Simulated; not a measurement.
Runs of the program on YSi. It takes space group Cmcm (No. 63, orthorhombic). The conventional cell has a = 4.287 Å, b = 10.568 Å, c = 3.834 Å, α = 90.00°, β = 90.00°, γ = 90.00°. Around Y (site symmetry m2m) lie 7 Si at 2.96 to 3.13 Å. Si (site symmetry m2m) has 2 Si at 2.49 Å as nearest neighbours. The cell is a database's computed one.

```tsv
task	level	spin	k mesh	cutoff (eV)	smearing	points for each segment of the path	atoms under strain	gap on the mesh (eV)	pressure (GPa)	largest force (eV/Å)
single point	PBE	off	7 × 7 × 7	420	gaussian 0.012 eV	-	-	none	0.0	0.06
single point	PBE	off	7 × 7 × 7	420	gaussian 0.027 eV	-	-	none	0.0	0.06
band structure	r2SCAN	SOC, no magnetisation	5 × 5 × 5	500	fermi-dirac 0.05 eV	14	-	none	0.2	(a)
elastic constants	PBE	off	5 × 5 × 5	420	fermi-dirac 0.05 eV	-	relaxed	none	0.1	-
single point	PBE	off	7 × 7 × 7	420	gaussian 0.026 eV	-	-	none	0.0	0.06
band structure	r2SCAN	off	7 × 7 × 7	500	fermi-dirac 0.05 eV	14	-	none	0.1	0.04
single point	PBE	off	7 × 7 × 7	420	gaussian 0.022 eV	-	-	none	0.0	0.06
single point	PBE	off	7 × 7 × 7	420	gaussian 0.028 eV	-	-	none	0.0	0.06
single point	PBE	off	7 × 7 × 7	420	gaussian 0.024 eV	-	-	none	0.0	0.06
single point	PBE	off	7 × 7 × 7	420	gaussian 0.023 eV	-	-	none	0.0	0.06
single point	PBE	off	7 × 7 × 7	420	gaussian 0.018 eV	-	-	none	0.0	0.06
elastic constants	LDA	off	5 × 5 × 5	420	fermi-dirac 0.05 eV	-	relaxed	none	-4.7	-
```

Alike in all rows: potentials or basis built-in PAW; cell as given.

Q: Estimate the missing entries.

A: (a) 0.05.

Caveats: the PAW data sets come from PBE, with cores solved anew for the run's functional, which leaves a small shift of forces and pressure (some runs); elastic constants of metals need much finer meshes, so these are rough (some runs); the cell is more than 3 GPa from zero pressure, which shifts response properties (some runs).

A k mesh can miss the band edges, and rows without SOC leave out spin-orbit coupling on Y.

A gap of «none» marks a metal or a gap under the smearing width.

Wall time of the runs with 4 atoms in the input: PBE single point (8 runs), 3 to 4 s each; r2SCAN band structure, 16 s; LDA elastic-constant run, 72 s; PBE elastic-constant run, 86 s; r2SCAN band structure with spin-orbit coupling, 1.8 min. They ran on 2 threads of Intel Xeon Platinum 8259CL (Skylake/Cascade Lake). Launch command: `dft run input.yaml --threads 2 --pin off --max-ram 5632MiB --backend cpu --events-out ev --progress --plain --runs-dir out`. The times give a sense of scale, and aren't a controlled comparison. The hosts were shared, and the program was a development build.
